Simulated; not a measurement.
## ErSb: energy against volume and a worked fit

```cif
data_structure
_symmetry_space_group_name_H-M 'Fm-3m'
_symmetry_Int_Tables_number 225
_cell_length_a 6.1060
_cell_length_b 6.1060
_cell_length_c 6.1060
_cell_angle_alpha 90.000
_cell_angle_beta 90.000
_cell_angle_gamma 90.000
_cell_volume 227.65
loop_
_atom_site_label
_atom_site_type_symbol
_atom_site_symmetry_multiplicity
_atom_site_Wyckoff_symbol
_atom_site_fract_x
_atom_site_fract_y
_atom_site_fract_z
_atom_site_occupancy
Er1 Er 4 a 0.00000 0.00000 0.00000 1
Sb1 Sb 4 b 0.50000 0.00000 0.00000 1
```

The cell was scaled at fixed shape and fractions and run with an electronic-structure code, all-electron LAPW, scalar-relativistic; LDA, k mesh 8 × 8 × 8 on the cell of 2 atoms, fermi-dirac occupations of 0.05 eV, collinear spin, ferromagnetic start, no spin-orbit coupling. Energies are those that the program minimises, any entropy of the smearing included. The magnetic state is the one that the start led to, which needn't be the lowest. Plain semilocal runs treat an open f shell poorly.

```tsv
V (Å³/atom)	energy over the lowest row (meV/atom)
26.7490	6.62
27.3182	1.07
27.8873	0.00
28.4564	2.96
29.0256	9.54
29.5947	?
30.1638	32.14
```

**Question.** Fit the third-order Birch-Murnaghan form, give V0, B0 and B′, and predict the energy left open.

**Answer.** With y = (V0/V)^(2/3), E = E0 + (9 V0 B0/16) [(y - 1)³ B′ + (y - 1)² (6 - 4y)]. Least squares through the rows shown give V0 = 27.7454 Å³/atom, E0 = -0.13 meV, B0 = 56.71 GPa (1 eV/Å³ = 160.218 GPa) and B′ = 4.20, with a largest miss of 0.00 meV. At V = 29.5947 the form with these constants gives 19.37 meV; the run gave 19.36 meV an atom.

Run time: the LDA equation of state behind this (2 atoms in its input) took 6.1 min (wall time) on 2 threads of Intel Xeon 6975P-C (Granite Rapids). The host was shared, so the time is rough. The program was a development build.
